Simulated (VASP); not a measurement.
# InAs (P6_3mc) in VASP: a series of runs, part 2 of 3

VASP 6.6.1. The steps go on from the part before.

## 3. Relaxation of cell and atoms, r2SCAN

File INCAR:

```
  PREC = Accurate
  ENCUT = 600
  EDIFF = 1E-7
  ISMEAR = 0
  SIGMA = 0.03
  LREAL = F
  LASPH = T
  NELM = 80
  ALGO = Normal
  ISIF = 3
  LWAVE = F
  LCHARG = F
  METAGGA = R2SCAN
  LMIXTAU = T
  IBRION = 2
  NSW = 90
  EDIFFG = -0.005
```

File KPOINTS:

```
regular mesh
0
Gamma
  9 9 5
```

File POSCAR:

```
InAs                                    
1.0
    4.3090767399      0.0000000000      0.0000000000
   -2.1545383700      3.7317699236     -0.0000000000
    0.0000000000     -0.0000000000      7.0826743760
  In              As            
     2     2
Direct
     0.6666666699999979    0.3333333300000021    0.5005852112061229
     0.3333333300000021    0.6666666699999979    0.0005852112061229
     0.6666666699999979    0.3333333300000021    0.8749147887938724
     0.3333333300000021    0.6666666699999979    0.3749147887938724
```

Potentials or basis: VASP PAW PBE potentials, release 64 (In_d, As).

Started as:

```
$ cat potpaw_PBE.64/In_d/POTCAR potpaw_PBE.64/As/POTCAR > POTCAR
$ mpirun -np 1 vasp_std > vasp.out
```

Run time: 5.7 min. Hardware: 1 thread of Intel Xeon 6975P-C (Granite Rapids), shared host; peak memory 0.36 GiB.

Results (log left out):

- Free energy: -76.0946 eV
- Relaxed volume: 28.51 Å³/atom
- Relaxed cell: a = 4.311 Å, b = 4.311 Å, c = 7.086 Å, α = 90.00°, β = 90.00°, γ = 120.00°
- Space group after relaxing (to 0.05 Å): P6_3mc (No. 186)
- Energy gained by relaxing: 0.0 meV/atom
- Ionic steps: 2
- Pressure after relaxing: 0.0 GPa
- Band gap on the k mesh: 0.13 eV, direct

Final structure:
```yaml
crystal:
  lattice:
    - [4.31104, 0.00000, 0.00000]
    - [-2.15552, 3.73347, 0.00000]
    - [0.00000, 0.00000, 7.08597]
  atoms:
    - { symbol: In, position: [0.66667, 0.33333, 0.50057] }
    - { symbol: In, position: [0.33333, 0.66667, 0.00057] }
    - { symbol: As, position: [0.66667, 0.33333, 0.87493] }
    - { symbol: As, position: [0.33333, 0.66667, 0.37493] }
```

Levels at points of the mesh, in eV from the valence-band top:
| k point | band 15 | band 16 | band 17 | band 18 | band 19 | band 20 | band 21 | band 22 |
| --- | --- | --- | --- | --- | --- | --- | --- | --- |
| (0.00, 0.00, 0.00) | -1.03 | -0.13 | 0.00 | 0.00 | 0.13 | 1.03 | 4.09 | 4.09 |

Caveat: the PAW data sets were made with another functional, which shifts forces and pressure a little; spin-orbit coupling is left out, which moves the levels of the heavy elements. r2SCAN opens gaps a little over a GGA but as a rule still falls short of measured ones.

## 4. Relaxation of shape and atoms at fixed volume, r2SCAN (a relaxed cell with its volume scaled by 0.94)

Changes to INCAR since step 3:

```diff
@@ -9,3 +9,3 @@
   ALGO = Normal
-  ISIF = 3
+  ISIF = 4
   LWAVE = F
@@ -15,3 +15,3 @@
   IBRION = 2
-  NSW = 90
-  EDIFFG = -0.005
+  NSW = 40
+  EDIFFG = -0.01
```

KPOINTS is that of step 3.

File POSCAR:

```
InAs                                    
1.0
    4.2230327527     -0.0000000000      0.0000000000
   -2.1115163764      3.6572536448      0.0000000000
    0.0000000000     -0.0000000000      6.9413168085
  In              As            
     2     2
Direct
     0.6666666699999979    0.3333333300000021    0.5005696496105575
     0.3333333300000021    0.6666666699999979    0.0005696496105575
     0.6666666699999979    0.3333333300000021    0.8749303503894378
     0.3333333300000021    0.6666666699999979    0.3749303503894378
```

Potentials or basis: VASP PAW PBE potentials, release 64 (In_d, As).

Started as:

```
$ cat potpaw_PBE.64/In_d/POTCAR potpaw_PBE.64/As/POTCAR > POTCAR
$ mpirun -np 1 vasp_std > vasp.out
```

OUTCAR:

```text
PREC = Accurate
   ENCUT = 600
   EDIFF = 1E-7
   ISMEAR = 0
   LREAL = F
   LASPH = T
   NELM = 80
   ISIF = 4
   METAGGA = R2SCAN
   IBRION = 2
   NSW = 40
   EDIFFG = -0.01

 ion  position               nearest neighbor table
   1  0.667  0.333  0.501-   4 2.59   4 2.59   4 2.59   3 2.60
   2  0.333  0.667  0.001-   3 2.59   3 2.59   3 2.59   4 2.60
   3  0.667  0.333  0.875-   2 2.59   2 2.59   2 2.59   1 2.60
   4  0.333  0.667  0.375-   1 2.59   1 2.59   1 2.59   2 2.60

  LATTYP: Found a hexagonal cell.
 ALAT       =     4.2230327527
 C/A-ratio  =     1.6436805526

  Lattice vectors:

 A1 = (   4.2230327527,   0.0000000000,   0.0000000000)
 A2 = (  -2.1115163764,   3.6572536448,   0.0000000000)
 A3 = (   0.0000000000,   0.0000000000,   6.9413168085)

Analysis of symmetry for initial positions (statically):
=====================================================================
 Subroutine PRICEL returns:
 Original cell was already a primitive cell.

 Routine SETGRP: Setting up the symmetry group for a
 hexagonal supercell.

 Subroutine GETGRP returns: Found 12 space group operations
 (whereof  6 operations were pure point group operations)
 out of a pool of 24 trial point group operations.

The static configuration has the point symmetry C_3v.
 The point group associated with its full space group is C_6v.

Analysis of symmetry for dynamics (positions and initial velocities):
=====================================================================
 Subroutine PRICEL returns:
 Original cell was already a primitive cell.

 Routine SETGRP: Setting up the symmetry group for a
 hexagonal supercell.

[... 183 lines left out ...]
      2.11152      1.21908      3.47461        -0.000000      0.000000      0.017404
     -0.00000      2.43817      0.00395         0.000000      0.000000      0.017404
      2.11152      1.21908      6.07317         0.000000     -0.000000     -0.017404
     -0.00000      2.43817      2.60251        -0.000000      0.000000     -0.017404
 -----------------------------------------------------------------------------------
    total drift:                               -0.000010      0.000006     -0.000652

  FREE ENERGIE OF THE ION-ELECTRON SYSTEM (eV)
  ---------------------------------------------------
  free  energy   TOTEN  =       -76.0117315287 eV

  energy  without entropy=      -76.0117315287  energy(sigma->0) =      -76.01173153

--------------------------------------- Ionic step        2  -------------------------------------------

 number of electron      36.0000012 magnetization

 Free energy of the ion-electron system (eV)
  ---------------------------------------------------
  ext. energy  EPLUGINS =         0.00000000
  ---------------------------------------------------
  free energy    TOTEN  =       -76.01176688 eV

  energy without entropy =      -76.01176688  energy(sigma->0) =      -76.01176688

 E-fermi :   4.8370     XC(G=0):  -9.7942

 val. band max:        4.6487810269   @ k =   0.0000   0.0000   0.0000
 cond. band min:       5.1227491902   @ k =   0.0000   0.0000   0.0000
 fundamental gap:      0.4739681633
 Fermi energy:         4.8370286720

 k-point     1 :       0.0000    0.0000    0.0000
  band No.  band energies     occupation
      1     -10.4780      2.00000
      2     -10.3232      2.00000
      3     -10.3168      2.00000
      4     -10.3168      2.00000
      5     -10.2914      2.00000
      6     -10.2914      2.00000
[... 589 lines left out ...]
     21       8.5321      0.00000
     22      10.7897      0.00000

 [... further k-points ...]

------------------------ aborting loop because EDIFF is reached ----------------------------------------

  FORCE on cell =-STRESS in cart. coord.  units (eV):
  Direction    XX          YY          ZZ          XY          YZ          ZX
  --------------------------------------------------------------------------------------
  -------------------------------------------------------------------------------------
  Total        2.7219607      2.7219607      2.7776170     -0.0000000      0.0000000      0.0000000
  in kB       40.6790722     40.6790722     41.5108426     -0.0000000      0.0000000      0.0000000
  external PRESSURE =      40.9563290 kB  Pullay stress =       0.0000000 kB

 VOLUME and BASIS-vectors are now :
 -----------------------------------------------------------------------------
  energy-cutoff  :      600.00
  volume of cell :      107.21
      direct lattice vectors                 reciprocal lattice vectors
     4.222960066 -0.000000000 -0.000000000     0.236800724  0.136716962  0.000000000
    -2.111480033  3.657190697  0.000000000     0.000000000  0.273433923  0.000000000
     0.000000000  0.000000000  6.941555761     0.000000000  0.000000000  0.144059925

 POSITION                                       TOTAL-FORCE (eV/Angst)
 -----------------------------------------------------------------------------------
      2.11148      1.21906      3.47557        -0.000000      0.000000      0.003195
     -0.00000      2.43813      0.00479        -0.000000     -0.000000      0.003195
      2.11148      1.21906      6.07254         0.000000      0.000000     -0.003195
     -0.00000      2.43813      2.60176         0.000000      0.000000     -0.003195
 -----------------------------------------------------------------------------------
    total drift:                               -0.000010      0.000006     -0.002158

  FREE ENERGIE OF THE ION-ELECTRON SYSTEM (eV)
  ---------------------------------------------------
  free  energy   TOTEN  =       -76.0117668797 eV

  energy  without entropy=      -76.0117668797  energy(sigma->0) =      -76.01176688

 reached required accuracy - stopping structural energy minimisation
```

OSZICAR:

```text
N       E                     dE             d eps       ncg     rms          rms(c)
DAV:   1     0.257302807588E+03    0.25730E+03   -0.18979E+04  1584   0.209E+03
DAV:   2    -0.490950762339E+02   -0.30640E+03   -0.30163E+03  1584   0.458E+02
DAV:   3    -0.815157017018E+02   -0.32421E+02   -0.32163E+02  2010   0.162E+02
[... 23 lines left out ...]
DAV:   1    -0.760117225263E+02    0.90334E-05   -0.85123E-03  1716   0.567E-01    0.349E-02
DAV:   2    -0.760117643703E+02   -0.41844E-04   -0.27844E-04  2194   0.155E-01    0.706E-03
DAV:   3    -0.760117667072E+02   -0.23369E-05   -0.11265E-05  1932   0.300E-02    0.726E-03
DAV:   4    -0.760117668239E+02   -0.11670E-06   -0.10887E-06  1946   0.978E-03    0.580E-03
DAV:   5    -0.760117668797E+02   -0.55826E-07   -0.77896E-07  1674   0.668E-03
   2 F= -.76011767E+02 E0= -.76011767E+02  d E =-.353510E-04
```

CONTCAR:

```text
InAs
   1.00000000000000
     4.2229600664267020   -0.0000000000019067   -0.0000000000000000
    -2.1114800332650012    3.6571906966383421    0.0000000000000000
     0.0000000000000000    0.0000000000000000    6.9415557607034284
  In              As
     2     2
Direct
     0.6666666699999979    0.3333333300000021    0.5006906100884978
     0.3333333300000021    0.6666666699999979    0.0006906100884978
     0.6666666699999979    0.3333333300000021    0.8748093899114975
     0.3333333300000021    0.6666666699999979    0.3748093899114975

  0.00000000E+00  0.00000000E+00  0.00000000E+00
  0.00000000E+00  0.00000000E+00  0.00000000E+00
  0.00000000E+00  0.00000000E+00  0.00000000E+00
  0.00000000E+00  0.00000000E+00  0.00000000E+00
```

Run time: 4.8 min. Hardware: 1 thread of Intel Xeon 6975P-C (Granite Rapids), shared host; peak memory 0.34 GiB.

What came out:

```
Free energy                  : -76.0118 eV
Energy gained by relaxing    : 0.0 meV/atom
Ionic steps                  : 2
Pressure after relaxing      : 4.1 GPa
Largest force after relaxing : 0.003 eV/Å
Band gap on the k mesh       : 0.47 eV, direct
```

Forces on the atoms (eV/Å):
```
In   0.000  0.000  0.003
In   0.000  0.000  0.003
As   0.000  0.000 -0.003
As   0.000  0.000 -0.003
```

Stress tensor (GPa, compression positive):
```
4.07 0.00 0.00
0.00 4.07 0.00
0.00 0.00 4.15
```

Final structure:
```
In As
1.0
     4.22296    0.00000    0.00000
    -2.11148    3.65719    0.00000
     0.00000    0.00000    6.94156
In As
2 2
Cartesian
  2.1115 1.2191 3.4756
  0.0000 2.4381 0.0048
  2.1115 1.2191 6.0725
  0.0000 2.4381 2.6018
```

Levels at points of the mesh, in eV from the valence-band top:
| k point | band 15 | band 16 | band 17 | band 18 | band 19 | band 20 | band 21 | band 22 |
| --- | --- | --- | --- | --- | --- | --- | --- | --- |
| (0.00, 0.00, 0.00) | -1.13 | -0.14 | 0.00 | 0.00 | 0.47 | 1.16 | 4.11 | 4.11 |

Caveat: the PAW data sets were made with another functional, which shifts forces and pressure a little; spin-orbit coupling is left out, which moves the levels of the heavy elements.

(Continued in part 3 of 3.)
